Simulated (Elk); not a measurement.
# KF: levels along high-symmetry lines

```
CELL_PARAMETERS angstrom
0.00000 2.65441 2.65441
2.65441 0.00000 2.65441
2.65441 2.65441 0.00000
ATOMIC_POSITIONS crystal
K 0.00000 0.00000 0.00000
F 0.50000 0.50000 0.50000
```

Atom numbers follow the list: K1, F2.

The cell is the one relaxed in the Materials Project (mp-463), not relaxed further here; entries there can be hypothetical.

The calculation used DFT, TB-mBJ exchange potential with LDA correlation, all-electron APW+lo, Dirac cores, scalar-relativistic bands in Elk 11.2.3 with local patches.

Settings: a Γ-centred 8×8×8 k mesh, Fermi–Dirac smearing of 0.0272 eV, R·Kmax = 8 on the mean sphere radius, lmax = 10, no spin polarisation; local orbitals for empty d or f shells were added to the species files; no run of a second program bears this one out, and levels, gaps and moments can depend on Elk's basis and start.

Points in fractions of the reciprocal vectors of this cell: Γ (0, 0, 0), X (0.5, 0, 0.5), U (0.625, 0.25, 0.625), K (0.375, 0.375, 0.75), L (0.5, 0.5, 0.5), W (0.5, 0.25, 0.75). The path joins them by straight lines in the order Γ–X–U–K–Γ–L–W–X; legs that retrace an earlier one aren't tabulated. Energies are in eV from the top of the valence band.

Question: Is there a gap, and where are the band edges?

Answer: 10.33 eV, direct at Γ.

Question: List the levels between -14 and 8 eV at the symmetry points.

Answer: 
Γ: -10.33 (×3), 0.00 (×3)
X: -10.66, -10.46 (×2), -0.13, -0.04 (×2)
U: -10.60, -10.47, -10.42, -0.21, -0.14, -0.12
K: -10.60, -10.47, -10.42, -0.21, -0.14, -0.12
L: -10.49, -10.35 (×2), -0.45, -0.25 (×2)
W: -10.56 (×2), -10.38, -0.27, -0.10 (×2)

Question: What is the character of the state at the top of the valence band on the path?

Answer: F p 91 % inside the spheres, with 8 % between them (or in higher l).

Question: What is the character of the state at the bottom of the conduction band on the path?

Answer: K s 16 %, F s 8 % inside the spheres, with 76 % between them (or in higher l).

Run time: the Elk run behind this (2 atoms in its input) took 35 s (wall time) on one thread of Arm Neoverse V1. Launch command: `OMP_NUM_THREADS=1 elk`. The host was shared with other jobs, which can slow a run.
